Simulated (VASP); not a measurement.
A run of VASP 6.6.1:

INCAR

```
SYSTEM = LaAg
PREC     = Accurate       ! precision mode
ENCUT    = 600            ! plane-wave cutoff, eV
EDIFF    = 1E-6           ! SCF threshold, eV
ISMEAR   = 1              ! smearing method
SIGMA    = 0.1            ! smearing width, eV
LREAL    = .FALSE.        ! projectors in reciprocal space
LASPH    = .TRUE.         ! aspherical terms in the spheres
NELM     = 100            ! most SCF steps
ALGO     = Normal         ! electronic algorithm
ISIF     = 3              ! what is computed and relaxed
LWAVE    = .FALSE.        ! write WAVECAR
LCHARG   = .FALSE.        ! write CHGCAR
METAGGA  = RSCAN          ! meta-GGA
LMIXTAU  = .TRUE.       
IBRION   = 2              ! ionic algorithm
NSW      = 60             ! ionic steps
EDIFFG   = -0.01          ! ionic threshold
```

KPOINTS

```
Automatic mesh
0
G
  7 7 7
  0 0 0
```

The input POSCAR:

```
LaAg
1.0
    3.7600000000      0.0000000000      0.0000000000
    0.0000000000      3.7600000000      0.0000000000
    0.0000000000      0.0000000000      3.7600000000
La Ag
1 1
Direct
    0.5000000000      0.5000000000      0.5000000000
    0.0000000000      0.0000000000      0.0000000000
```

Potentials or basis: VASP PAW PBE potentials, release 64 (La, Ag).

Launch:

```console
$ cat potpaw_PBE.64/La/POTCAR potpaw_PBE.64/Ag/POTCAR > POTCAR
$ mpirun -np 1 vasp_std > vasp.out
```

Hardware: 1 thread of AMD EPYC 9R45 96-Core Processor (Zen 5) (shared host).

Estimate the wall time of this run.

Run time: 110 s on 1 thread of AMD EPYC 9R45 96-Core Processor (Zen 5), with other jobs on the host, peak memory 0.17 GiB. Counts: scf iterations 41, k points 20, ion steps 3.
